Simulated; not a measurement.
A plane-wave DFT run (scalar-relativistic PAW potentials unless the input names others): input and command.

```yaml
crystal:
  lattice:
    - [1.7584971033, 1.0152687759, 13.2817289568]
    - [-1.7584971033, 1.0152687759, 13.2817289568]
    - [0.0, -2.0305375519, 13.2817289568]
  atoms:
    - { symbol: Ti, position: [0.0, 0.0, 0.0] }
    - { symbol: Ti, position: [0.5, 0.5, 0.5], spin: 0.67 }
    - { symbol: Ti, position: [0.9169422532, 0.9169422532, 0.9169422532] }
    - { symbol: Ti, position: [0.0830577468, 0.0830577468, 0.0830577468] }
    - { symbol: Se, position: [0.7913138095, 0.7913138095, 0.7913138095] }
    - { symbol: Se, position: [0.2086861905, 0.2086861905, 0.2086861905] }
    - { symbol: Se, position: [0.6251647432, 0.6251647432, 0.6251647432] }
    - { symbol: Se, position: [0.3748352568, 0.3748352568, 0.3748352568] }
basis:
  ecutwfc: 420
kpoints:
  mp_grid: { grid: [12, 12, 12] }
hamiltonian:
  xc: pbe
scf:
  occupations: { method: gaussian, width: 0.1 }
  max_iter: 1
output:
  forces: true
  eigenvalues: true
  stress: true
magnetization:
  spin_polarized: true
```

```bash
dft run input.yaml --threads 4 --pin off --max-ram 10240MiB --backend cpu --events-out ev --progress --plain --runs-dir out
```

Abridged log:
```
Pseudopotentials: kind: paw
Pseudopotential: Ti, paw, valence charge 12, recommended cutoff 420 eV (normal)
Pseudopotential: Se, paw, valence charge 16, recommended cutoff 420 eV (normal)
Functional definition: PBE
Crystal: 8 atoms, lattice volume = 142.275 Å³
Basis set: ecut = 420 eV, 2757 PW (Γ), FFT grids on a1−a3, a2−a3, a3, exchange–correlation on 48×48×180 points (8 copies of the dense FFT grid, shifted against one another)
Bands: 68, of which v1, the nominal top of the filled ones, is band 56 counted from 1 (55 counted from 0)
Symmetry: 12 space group operations
Space group: R-3m (ITA 166), of the structure as read, at distance tolerance 5.2e-5 Å
Magnetic group: BNS 166.97 (UNI 1327), of the structure as read, at distance tolerance 5.2e-5 Å
k-points: 189 of 1728
Initial density: superposition of atomic densities (chi_scale 0.1, normalization cell, long waves kept (reshape's long-wave potential 0.01 eV rms))
Starting moments: Σ|m| = 0.67 μB on 1 of 8 sites
Initial wavefunctions: pseudopotential atomic-orbital guess
Functional: x = pbe(κ = 0.804, μ = 0.21951497), c = pbe(β = 0.06672455)
SCF iter   1: F=—  HF=-31887.801828 eV  |F-HF|=—  |Δ(HF+E_count)|=         —  Δρ=6.02e-2 (↑6.02e-2 ↓5.86e-2) dr2=4.93e1  dr2_m=3.75e-2  M=0.460 μB ∫|m|=0.515 μB  β_m=0.30  ethr=3.10e-3  ⟨swp⟩=4.1  Hψ=216489  notcnv=0
Mixer restart at iter 1: flushing history
spin=Collinear: Kerker preconditioning applied to the charge; magnetization (m = ρ↑ − ρ↓) channel mixes plain (no charge-response kernel on spin).
```

Task: What is wrong with this input?

Result: The fault is too few SCF iterations (scf.max_iter: not typed → 1, the first being the value of the sound run). Setting it back cures it. The log, from which this was withheld above, says: «Error: did not converge after 1 iterations: dr2 = 4.93e1 (threshold 1.00e-7), under the density mixer `msr1`, which `scf.mixing.algorithm: auto` chose by the deck's other keys (type `scf.mixing.algorithm: msr1` to keep it); raise `scf.max_iter`, which need not help a stalled SCF, or adjust the mixing (`scf.mixing`) or, under a smearing, its width (`scf.occupations.width` …» The run stopped without converging. A reference run on usual settings, whose relaxation ended at this geometry, converged, and the end of its own relaxation has pressure 0.02 GPa, largest force 0.008 eV/Å, no gap on the mesh.

Time: 21 s on 4 threads of Arm Neoverse V2, on a shared host, peak memory 2.2 GiB.